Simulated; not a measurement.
Ti2O:

```xyz
3
Lattice="2.9194 0.0000 0.0000 -1.4597 2.5283 0.0000 0.0000 0.0000 4.7130" Properties=species:S:1:pos:R:3 pbc="T T T"
Ti    0.0000    1.6855    3.3993
Ti    1.4597    0.8428    1.3137
O     0.0000    0.0000    0.0000
```

```yaml
Program: an electronic-structure code
Task: relaxation of cell and atoms
Functional: PBE
Dispersion: D3(BJ)
Potentials_or_basis: built-in PAW
Cutoff: "420 eV (not typed: the program's choice for these potentials)"
k_mesh: 10 × 10 × 6
Occupations: fermi-dirac, width 0.05 eV
Spin: no spin polarisation
```

At the start: volume 11.60 Å³/atom.

How do energy, volume and symmetry change on relaxing?

It ends after 8 steps and the volume is 11.88 Å³/atom (+2.4 %); space group P-3m1 (No. 164, to 0.05 Å).

The path:
```csv
step,energy change (eV),largest force (eV/Å),volume (Å³)
1,0.0000,1.1048,34.79
2,-0.0405,0.2643,36.33
3,-0.0653,0.0064,35.77
4,-0.0664,0.0179,35.61
5,-0.0664,0.0055,35.62
6,-0.0685,0.0053,35.62
7,-0.0685,0.0005,35.64
8,-0.0685,0.0005,35.64
```

Final structure:
```
CELL_PARAMETERS angstrom
2.94037 0.00000 0.00000
-1.47019 2.54644 0.00000
0.00000 0.00000 4.75983
ATOMIC_POSITIONS crystal
Ti 0.33333 0.66667 0.73249
Ti 0.66667 0.33333 0.26751
O 0.00000 0.00000 0.00000
```

Caveat: the plane-wave basis is chosen anew once the cell has moved, so the energies of steps on either side of that aren't comparable; the pressure holds a Pulay correction of +0.4 GPa for the finite cutoff; pairwise dispersion overbinds metals, which lowers pressure and volume.

Timing: the PBE+D3(BJ) cell relaxation behind this (3 atoms in its input) took 26 s on 2 threads of Intel Xeon at 2.5 GHz (Skylake/Cascade Lake), with a peak memory of 0.38 GiB. Launch command: `dft run input.yaml --threads 2 --pin off --max-ram 5632MiB --backend cpu --events-out ev --progress --plain --runs-dir out`. The host was shared, and the program was a development build.
